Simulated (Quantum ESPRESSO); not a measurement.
# GaP (F-43m) in Quantum ESPRESSO: settings compared

The runs below take GaP through phonons, single point, with LDA, PBE, PBE0-EpsX.

Program: Quantum ESPRESSO 7.5. These are calculated values, not measurements. Logs are shortened: lines on timing, memory, paths and dates and some standing lists are left out, and cuts for length are marked.

## (1) Starting point

Symmetry: F-43m, No. 216, cubic system. The conventional cell has a = 5.451 Å, b = 5.451 Å, c = 5.451 Å, α = 90.00°, β = 90.00°, γ = 90.00°. Ga (site symmetry -43m) is surrounded by 4 P at 2.36 Å. Around P (site symmetry -43m) lie 4 Ga at 2.36 Å.

## (2) Phonons, LDA

pw.in reads:

```
&CONTROL
  calculation = 'scf'
  prefix = 'pwscf'
  outdir = './tmp'
  pseudo_dir = './pseudo'
  tprnfor = .true.
  tstress = .true.
  disk_io = 'low'
/
&SYSTEM
  ibrav = 0
  nat = 2
  ntyp = 2
  ecutwfc = 80
  nbnd = 15
  occupations = 'smearing'
  smearing = 'fd'
  degauss = 0.00367493
/
&ELECTRONS
  conv_thr = 4d-10
  electron_maxstep = 120
  mixing_beta = 0.5
/
ATOMIC_SPECIES
Ga    69.7230 Ga.upf
P     30.9738 P.upf
CELL_PARAMETERS angstrom
   0.0000000000    2.7252500000    2.7252500000
   2.7252500000    0.0000000000    2.7252500000
   2.7252500000    2.7252500000    0.0000000000
ATOMIC_POSITIONS crystal
Ga     0.0000000000    0.0000000000    0.0000000000
P      0.7500000000    0.7500000000    0.7500000000
K_POINTS automatic
6 6 6 1 1 1
```

relax.in reads:

```
&CONTROL
  calculation = 'vc-relax'
  prefix = 'pwscf'
  outdir = './tmp'
  pseudo_dir = './pseudo'
  tprnfor = .true.
  tstress = .true.
  disk_io = 'low'
  nstep = 40
  forc_conv_thr = 0.0001
  etot_conv_thr = 1d-06
/
&SYSTEM
  ibrav = 0
  nat = 2
  ntyp = 2
  ecutwfc = 80
  nbnd = 15
  occupations = 'smearing'
  smearing = 'fd'
  degauss = 0.00367493
/
&ELECTRONS
  conv_thr = 4d-10
  electron_maxstep = 120
  mixing_beta = 0.5
/
&IONS
  ion_dynamics = 'bfgs'
/
&CELL
  cell_dynamics = 'bfgs'
  press = 0
  press_conv_thr = 0.2
/
ATOMIC_SPECIES
Ga    69.7230 Ga.upf
P     30.9738 P.upf
CELL_PARAMETERS angstrom
   0.0000000000    2.7252500000    2.7252500000
   2.7252500000    0.0000000000    2.7252500000
   2.7252500000    2.7252500000    0.0000000000
ATOMIC_POSITIONS crystal
Ga     0.0000000000    0.0000000000    0.0000000000
P      0.7500000000    0.7500000000    0.7500000000
K_POINTS automatic
6 6 6 1 1 1
```

scf2.in reads:

```
&CONTROL
  calculation = 'scf'
  prefix = 'pwscf'
  outdir = './tmp'
  pseudo_dir = './pseudo'
  tprnfor = .true.
  tstress = .true.
  disk_io = 'low'
/
&SYSTEM
  ibrav = 0
  nat = 2
  ntyp = 2
  ecutwfc = 80
  nbnd = 15
  occupations = 'fixed'
/
&ELECTRONS
  conv_thr = 1d-13
  electron_maxstep = 120
  mixing_beta = 0.5
  startingpot = 'file'
  startingwfc = 'file'
/
ATOMIC_SPECIES
Ga    69.7230 Ga.upf
P     30.9738 P.upf
CELL_PARAMETERS angstrom
   0.0000000000    2.6936928874    2.6936928874
   2.6936928874    0.0000000000    2.6936928874
   2.6936928874    2.6936928874    0.0000000000
ATOMIC_POSITIONS crystal
Ga     0.0000000000    0.0000000000    0.0000000000
P      0.7500000000    0.7500000000    0.7500000000
K_POINTS automatic
6 6 6 1 1 1
```

ph.in reads:

```
phonons of GaP
&INPUTPH
  prefix = 'pwscf'
  outdir = './tmp'
  tr2_ph = 1d-16
  fildyn = 'dyn'
  niter_ph = 60
  alpha_mix(1) = 0.7
  epsil = .true.
/
0.0000000000 0.0000000000 0.0000000000
```

dynmat.in reads:

```
&INPUT
  fildyn = 'dyn'
  asr = 'crystal'
  lperm = .true.
  filout = 'dynmat.disp'
  fileig = 'dynmat.eig'
/
```

dynmat_lo.in reads:

```
&INPUT
  fildyn = 'dyn'
  asr = 'crystal'
  filout = 'dynmat_lo.disp'
  fileig = 'dynmat_lo.eig'
  q(1) = 0
  q(2) = 0
  q(3) = 1
/
```

Potentials or basis: PseudoDojo 0.4.1 SR LDA standard.

The run is started by

```sh
OMP_NUM_THREADS=1 pw.x -in pw.in > pw.out
OMP_NUM_THREADS=1 pw.x -in relax.in > relax.out
OMP_NUM_THREADS=1 pw.x -in scf2.in > scf2.out
OMP_NUM_THREADS=1 ph.x -in ph.in > ph.out
OMP_NUM_THREADS=1 dynmat.x -in dynmat.in > dynmat.out
OMP_NUM_THREADS=1 dynmat.x -in dynmat_lo.in > dynmat_lo.out
```

pw.out:

```text
This program is part of the open-source Quantum ESPRESSO suite
     for quantum simulation of materials; please cite
         "P. Giannozzi et al., J. Phys.:Condens. Matter 21 395502 (2009);
         "P. Giannozzi et al., J. Phys.:Condens. Matter 29 465901 (2017);
         "P. Giannozzi et al., J. Chem. Phys. 152 154105 (2020);
     in publications or presentations arising from this work. More details at

     Message from routine setup:
     using ibrav=0 with symmetry is DISCOURAGED, use correct ibrav instead

     G-vector sticks info
     --------------------
     sticks:   dense  smooth     PW     G-vecs:    dense   smooth      PW
     Sum        1159    1159    349                26469    26469    4285

     Using Slab Decomposition

     bravais-lattice index     =            0
     lattice parameter (alat)  =       7.2832  a.u.
     unit-cell volume          =     273.1780 (a.u.)^3
     number of atoms/cell      =            2
     number of atomic types    =            2
     number of electrons       =        18.00
     number of Kohn-Sham states=           15
     kinetic-energy cutoff     =      80.0000  Ry
     charge density cutoff     =     320.0000  Ry
     scf convergence threshold =      4.0E-10
     mixing beta               =       0.5000
     number of iterations used =            8  plain     mixing
     Exchange-correlation= SLA  PW   NOGX NOGC
                           (   1   4   0   0   0   0   0)

     celldm(1)=   7.283166  celldm(2)=   0.000000  celldm(3)=   0.000000
     celldm(4)=   0.000000  celldm(5)=   0.000000  celldm(6)=   0.000000

     crystal axes: (cart. coord. in units of alat)
               a(1) = (   0.000000   0.707107   0.707107 )
               a(2) = (   0.707107   0.000000   0.707107 )
               a(3) = (   0.707107   0.707107   0.000000 )

     reciprocal axes: (cart. coord. in units 2 pi/alat)
               b(1) = ( -0.707107  0.707107  0.707107 )
               b(2) = (  0.707107 -0.707107  0.707107 )
               b(3) = (  0.707107  0.707107 -0.707107 )

     PseudoPot. # 1 for Ga read from file:
     Ga.upf
     Pseudo is Norm-conserving + core correction, Zval = 13.0
     Generated using ONCVPSP code by D. R. Hamann
     Using radial grid of 1858 points,  6 beta functions with:
                l(1) =   0
                l(2) =   0
                l(3) =   1
                l(4) =   1
                l(5) =   2
                l(6) =   2

     PseudoPot. # 2 for P  read from file:
     P.upf
     Pseudo is Norm-conserving + core correction, Zval =  5.0
     Generated using ONCVPSP code by D. R. Hamann
     Using radial grid of 1298 points,  6 beta functions with:
                l(1) =   0
                l(2) =   0
                l(3) =   1
                l(4) =   1
                l(5) =   2
                l(6) =   2

     atomic species   valence    mass     pseudopotential
     Ga               13.00    69.72300     Ga( 1.00)
     P                 5.00    30.97380     P ( 1.00)

     24 Sym. Ops. (no inversion) found

   Cartesian axes

     site n.     atom                  positions (alat units)
         1        Ga     tau(   1) = (   0.0000000   0.0000000   0.0000000  )
         2        P      tau(   2) = (   1.0606602   1.0606602   1.0606602  )

     number of k points=    28  Fermi-Dirac smearing, width (Ry)=  0.0037
                       cart. coord. in units 2pi/alat
        k(    1) = (   0.0589256   0.0589256   0.0589256), wk =   0.0185185
        k(    2) = (   0.1767767   0.1767767  -0.0589256), wk =   0.0555556
        k(    3) = (   0.2946278   0.2946278  -0.1767767), wk =   0.0555556
        k(    4) = (  -0.2946278  -0.2946278   0.4124790), wk =   0.0555556
        k(    5) = (  -0.1767767  -0.1767767   0.2946278), wk =   0.0555556
        k(    6) = (  -0.0589256  -0.0589256   0.1767767), wk =   0.0555556
[... 20 lines left out ...]
        k(   27) = (   0.2946278   0.2946278   0.2946278), wk =   0.0185185
        k(   28) = (  -0.2946278  -0.2946278   0.8838835), wk =   0.0555556

     Dense  grid:    26469 G-vectors     FFT dimensions: (  45,  45,  45)

     Initial potential from superposition of free atoms

     starting charge      17.9978, renormalised to      18.0000
     Starting wfcs are   13 randomized atomic wfcs +    2 random wfcs

     Self-consistent Calculation

     iteration #  1     ecut=    80.00 Ry     beta= 0.50
     Davidson diagonalization with overlap
     ethr =  1.00E-02,  avg # of iterations =  4.5

     Threshold (ethr) on eigenvalues was too large:
     Diagonalizing with lowered threshold

     Davidson diagonalization with overlap
     ethr =  3.82E-04,  avg # of iterations =  3.2

     total energy              =    -166.68770170 Ry
     estimated scf accuracy    <       0.06885413 Ry

     iteration #  2     ecut=    80.00 Ry     beta= 0.50
     Davidson diagonalization with overlap
     ethr =  3.83E-04,  avg # of iterations =  2.0

     total energy              =    -166.69777259 Ry
     estimated scf accuracy    <       0.00626695 Ry

     iteration #  3     ecut=    80.00 Ry     beta= 0.50
     Davidson diagonalization with overlap
     ethr =  3.48E-05,  avg # of iterations =  4.8

     total energy              =    -166.69787925 Ry
     estimated scf accuracy    <       0.00105680 Ry
[... 26 lines left out ...]
     total energy              =    -166.69792685 Ry
     estimated scf accuracy    <          5.5E-09 Ry

     iteration #  8     ecut=    80.00 Ry     beta= 0.50
     Davidson diagonalization with overlap
     ethr =  3.07E-11,  avg # of iterations =  1.5

     total energy              =    -166.69792685 Ry
     estimated scf accuracy    <          1.5E-09 Ry

     iteration #  9     ecut=    80.00 Ry     beta= 0.50
     Davidson diagonalization with overlap
     ethr =  8.16E-12,  avg # of iterations =  2.0

     End of self-consistent calculation

          k = 0.0589 0.0589 0.0589 (  3308 PWs)   bands (ev):

    -7.3323  -7.3243  -7.3243  -7.2282  -7.2282  -5.0701   6.4179   7.2459
     7.2459   9.4922  11.3265  11.3265  11.3393  16.7281  16.7292

          k = 0.1768 0.1768-0.0589 (  3312 PWs)   bands (ev):

    -7.3584  -7.3160  -7.3126  -7.2305  -7.2255  -4.6032   4.3267   6.1672
     7.0356   9.9954  11.7023  11.7518  12.8874  15.5804  16.6477

          k = 0.2946 0.2946-0.1768 (  3309 PWs)   bands (ev):

    -7.3923  -7.3033  -7.3029  -7.2266  -7.2224  -3.5985   1.7256   5.6480
     6.4363   9.5576  12.0841  12.1420  14.7770  16.5122  17.2322

          k =-0.2946-0.2946 0.4125 (  3297 PWs)   bands (ev):

    -7.4036  -7.3012  -7.2990  -7.2240  -7.2203  -3.0443   0.7383   5.6777
     6.0792   9.4192  11.7932  12.3067  15.5340  17.3925  18.9583

          k =-0.1768-0.1768 0.2946 (  3316 PWs)   bands (ev):

    -7.3834  -7.3068  -7.3038  -7.2307  -7.2217  -3.9640   2.5110   6.1678
     6.1774   9.7020  11.7058  12.5848  13.8613  16.3223  17.4379

          k =-0.0589-0.0589 0.1768 (  3309 PWs)   bands (ev):

    -7.3491  -7.3178  -7.3168  -7.2316  -7.2253  -4.8328   5.2921   6.7053
     6.8194  10.1234  10.8922  12.0926  12.2581  15.4969  17.0438

          k = 0.2946 0.0589 0.0589 (  3306 PWs)   bands (ev):

    -7.3759  -7.3045  -7.3034  -7.2385  -7.2204  -4.3737   4.0493   5.9805
     6.0146   9.9561  11.1450  13.0788  13.2299  15.0952  17.6373

          k = 0.4125 0.1768-0.0589 (  3303 PWs)   bands (ev):

    -7.4008  -7.2947  -7.2890  -7.2420  -7.2168  -3.5418   2.3265   4.7372
     5.6226  10.2277  11.4594  12.8246  14.3168  16.6068  19.0014

          k =-0.1768-0.4125 0.5303 (  3295 PWs)   bands (ev):

    -7.4102  -7.2950  -7.2837  -7.2350  -7.2198  -2.6798   0.8975   4.1050
     5.4039  10.3596  11.9267  13.6742  14.7319  16.6401  19.1043

          k =-0.0589-0.2946 0.4125 (  3303 PWs)   bands (ev):

    -7.4009  -7.2981  -7.2897  -7.2342  -7.2218  -3.2086   1.7292   4.1138
     5.8621  10.7346  11.8899  12.9804  14.2097  16.2053  18.4273

          k = 0.0589-0.1768 0.2946 (  3309 PWs)   bands (ev):

    -7.3785  -7.3064  -7.3033  -7.2347  -7.2216  -4.1609   3.3023   5.4219
     6.4703  10.3953  11.3685  12.8178  13.0941  15.5646  17.6051

          k = 0.5303 0.0589 0.0589 (  3307 PWs)   bands (ev):

    -7.4240  -7.2746  -7.2729  -7.2556  -7.2105  -2.9513   1.5878   4.6735
     4.9611   9.1078  10.0193  15.4560  15.8558  17.6174  19.2368

          k =-0.0589-0.5303 0.6482 (  3301 PWs)   bands (ev):

    -7.4279  -7.2766  -7.2676  -7.2522  -7.2124  -2.2249   0.7304   3.8893
     4.6018   9.6688  10.7131  15.1003  16.2944  17.7448  19.3505

          k = 0.0589-0.4125 0.5303 (  3282 PWs)   bands (ev):

    -7.4144  -7.2910  -7.2759  -7.2390  -7.2209  -2.4055   0.9042   3.4207
     5.1398  10.2308  12.8355  13.7733  15.1072  15.9337  17.9159

          k = 0.1768-0.2946 0.4125 (  3294 PWs)   bands (ev):

    -7.4023  -7.2999  -7.2945  -7.2295  -7.2204  -3.1302   1.1595   4.9526
     5.9357  10.1087  11.6383  12.8892  14.7414  17.1391  18.2063

          k =-0.6482 0.0589 0.0589 (  3304 PWs)   bands (ev):

    -7.4354  -7.2673  -7.2642  -7.2595  -7.2082  -2.2722   0.6840   4.3955
     4.7321   8.9956   9.5362  16.8295  17.0768  18.3576  19.3948

          k =-0.5303 0.1768-0.0589 (  3307 PWs)   bands (ev):

    -7.4184  -7.2837  -7.2752  -7.2488  -7.2136  -2.8239   1.4169   4.1989
     4.9453   9.8726  11.0286  13.7980  15.7172  17.5754  19.6634

          k =-0.4125 0.0589 0.0589 (  3309 PWs)   bands (ev):

    -7.4030  -7.2886  -7.2874  -7.2474  -7.2150  -3.7239   2.7891   5.2168
     5.4022   9.4386  10.7573  14.0607  14.5140  16.2052  18.4288

          k = 0.1768 0.1768 0.1768 (  3317 PWs)   bands (ev):

    -7.3674  -7.3119  -7.3119  -7.2269  -7.2269  -4.3836   3.4226   6.6877
     6.6877   9.3486  12.0160  12.0160  13.5381  16.2636  16.2638

          k = 0.2946 0.2946 0.0589 (  3317 PWs)   bands (ev):

    -7.3876  -7.3019  -7.3019  -7.2308  -7.2238  -3.7566   2.4666   4.7131
     6.5089  10.3979  12.2882  12.4613  13.4860  15.4456  18.4062

          k =-0.2946-0.2946 0.6482 (  3292 PWs)   bands (ev):

    -7.4067  -7.2947  -7.2859  -7.2311  -7.2255  -2.7924   1.2220   3.6265
     5.7723  10.0989  12.9464  13.6610  14.5333  16.3614  16.7517
[... 8 lines left out ...]
    -7.4008  -7.2977  -7.2924  -7.2367  -7.2174  -3.3894   1.7445   5.0897
     5.6823   9.9882  11.8699  13.3708  13.4150  17.4656  18.7258

          k =-0.1768-0.4125 0.7660 (  3299 PWs)   bands (ev):

    -7.4127  -7.2926  -7.2766  -7.2403  -7.2194  -2.6144   1.1435   3.7240
     4.9760  11.1183  11.8722  12.7499  15.6149  16.3355  18.6197

          k =-0.0589-0.2946 0.6482 (  3297 PWs)   bands (ev):

    -7.4194  -7.2881  -7.2690  -7.2440  -7.2185  -2.1756   0.7769   3.5780
     4.3414  11.0355  12.1346  13.2913  14.6384  17.5675  19.5531

          k =-0.7660 0.1768 0.1768 (  3290 PWs)   bands (ev):

    -7.4220  -7.2822  -7.2721  -7.2468  -7.2159  -2.2733   0.7762   3.4573
     5.1098   9.4417  12.0692  15.0529  15.2970  16.8910  17.9125

          k = 0.2946 0.2946 0.2946 (  3296 PWs)   bands (ev):

    -7.3987  -7.3031  -7.3031  -7.2220  -7.2220  -3.3284   1.0637   6.2843
     6.2843   8.9188  12.0311  12.0311  15.3605  17.3405  18.0478

          k =-0.2946-0.2946 0.8839 (  3295 PWs)   bands (ev):

    -7.4060  -7.2978  -7.2920  -7.2279  -7.2223  -2.8586   0.8465   4.5491
     5.8867  10.0331  11.9731  12.9288  15.3736  17.2601  17.6171

     the Fermi energy is     8.0863 ev

!    total energy              =    -166.69792685 Ry
     estimated scf accuracy    <          1.1E-10 Ry
     smearing contrib. (-TS)   =      -0.00000000 Ry
     internal energy E=F+TS    =    -166.69792685 Ry

     The total energy is F=E-TS. E is the sum of the following terms:
     one-electron contribution =     -77.18002491 Ry
     hartree contribution      =      52.22582200 Ry
     xc contribution           =     -45.26610005 Ry
     ewald contribution        =     -96.47762389 Ry

     convergence has been achieved in   9 iterations

     Forces acting on atoms (cartesian axes, Ry/au):

     atom    1 type  1   force =     0.00000000    0.00000000   -0.00000000
     atom    2 type  2   force =    -0.00000000   -0.00000000    0.00000000

     Total force =     0.000000     Total SCF correction =     0.000000

     Computing stress (Cartesian axis) and pressure

          total   stress  (Ry/bohr**3)                   (kbar)     P=      -29.27
  -0.00019898   0.00000000   0.00000000          -29.27        0.00        0.00
   0.00000000  -0.00019898   0.00000000            0.00      -29.27        0.00
   0.00000000   0.00000000  -0.00019898            0.00        0.00      -29.27

=------------------------------------------------------------------------------=
   JOB DONE.
=------------------------------------------------------------------------------=
```

It took 14 min on 1 thread of Arm Neoverse V1, shared host; peak memory 0.08 GiB.

What came out:

```yaml
Free_energy: -2268.0538 eV
Relaxed_volume: 19.55 Å³/atom
Relaxed_cell: a = 3.809 Å, b = 3.809 Å, c = 3.809 Å, α = 60.00°, β = 60.00°, γ = 60.00°
Space_group_after_relaxing_to_0.05_Å: F-43m (No. 216)
Pressure_after_relaxing: 0.0 GPa
Electronic_dielectric_tensor_diagonal: 10.76
Born_charges_mean_of_the_diagonal: Ga +2.05; P -2.05 e
Highest_phonon_frequency_at_Γ_LO-TO_splitting_left_out: 365 cm⁻¹
Static_dielectric_tensor_diagonal: 12.61
```

The path:
| step | energy change (eV) | largest force (eV/Å) | pressure (GPa) | volume (Å³) |
| --- | --- | --- | --- | --- |
| 1 | 0.0000 | 0.0000 | -2.93 | 40.48 |
| 2 | -0.0088 | 0.0000 | -1.73 | 39.88 |
| 3 | -0.0131 | 0.0000 | 0.11 | 39.04 |
| 4 | -0.0131 | 0.0000 | 0.00 | 39.09 |
| 5 | -0.0131 | 0.0000 | 0.00 | 39.09 |

Final structure:
```
CELL_PARAMETERS angstrom
0.00000 2.69369 2.69369
2.69369 0.00000 2.69369
2.69369 2.69369 0.00000
ATOMIC_POSITIONS crystal
Ga 0.00000 0.00000 0.00000
P 0.75000 0.75000 0.75000
```

Phonon frequencies in cm⁻¹ (negative: imaginary):
| q point | frequencies |
| --- | --- |
| (0.000, 0.000, 0.000) | 3 3 3 365 365 365 |

Electronic dielectric tensor:
```
10.76  0.00  0.00
 0.00 10.76  0.00
 0.00  0.00 10.76
```

Born effective charge tensors (e):
atom 1, Ga
```
2.05 0.00 0.00
0.00 2.05 0.00
0.00 0.00 2.05
```
atom 2, P
```
-2.05  0.00  0.00
 0.00 -2.05  0.00
 0.00  0.00 -2.05
```

Optical modes at Γ, degenerate ones joined, polar ones without the macroscopic field:
| cm⁻¹ | components | symmetry | active in | IR intensity, summed ((D/Å)²/amu) |
| --- | --- | --- | --- | --- |
| 365 | 3 | T2 | IR and Raman | 13.57 |

Zone-centre frequencies without and with the macroscopic field along z (cm⁻¹):
```tsv
	optical modes in rising order
without	365 365 365
with the field	365 365 395
```

Static dielectric tensor, electrons and zone-centre modes:
```
12.61  0.00  0.00
 0.00 12.61  0.00
 0.00  0.00 12.61
```

(Part 1 of 3 ends here.)
